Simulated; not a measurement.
Write the native input for the program that does the following.

* Task: single point
* Functional: PBE
* Potentials or basis: built-in PAW
* Cutoff: 420 eV (not typed: the program's choice for these potentials)
* k mesh: 10 × 10 × 4
* Occupations: fermi-dirac, width 0.05 eV
* Spin: no spin polarisation

The system is MgAlB4.

```xyz
6
Lattice="3.0273 0.0000 0.0000 -1.5137 2.6217 0.0000 0.0000 0.0000 6.7219" Properties=species:S:1:pos:R:3 pbc="T T T"
Al    0.0000    0.0000    0.0000
Mg    0.0000    0.0000    3.3610
B     1.5137    0.8739    5.1511
B     0.0000    1.7478    1.5709
B     0.0000    1.7478    5.1511
B     1.5137    0.8739    1.5709
```

The cell comes from a database or a generator and needn't be the stable form of this composition.

The input as run:

input.yaml

```yaml
crystal:
  lattice:
    - [3.027322105, 0.0, 0.0]
    - [-1.5136610525, 2.6217378484, 0.0]
    - [0.0, 0.0, 6.721942]
  atoms:
    - { symbol: Al, position: [0.0, 0.0, 0.0] }
    - { symbol: Mg, position: [0.0, 0.0, 0.5] }
    - { symbol: B, position: [0.6666666667, 0.3333333333, 0.766308] }
    - { symbol: B, position: [0.3333333333, 0.6666666667, 0.233692] }
    - { symbol: B, position: [0.3333333333, 0.6666666667, 0.766308] }
    - { symbol: B, position: [0.6666666667, 0.3333333333, 0.233692] }
hamiltonian:
  xc: pbe
  pseudopotentials: { kind: paw }
kpoints:
  mp_grid: { grid: [10, 10, 4] }
scf:
  occupations: { method: fermi_dirac, width: 0.05 }
output:
  forces: true
  stress: true
  eigenvalues: true
```

Potentials or basis: built-in PAW.

Command:

```sh
$ dft run input.yaml --threads 2 --pin off --max-ram 5120MiB --backend cpu --events-out ev --progress --plain --runs-dir out
```

It gave:

```yaml
Pressure: 2.3 GPa
Largest_force: 0.022 eV/Å
Band_gap_on_the_k_mesh: none (metal or under the smearing width)
```

It took 1.4 s on 2 threads of Arm Neoverse V1 (shared host), peak memory 0.33 GiB.
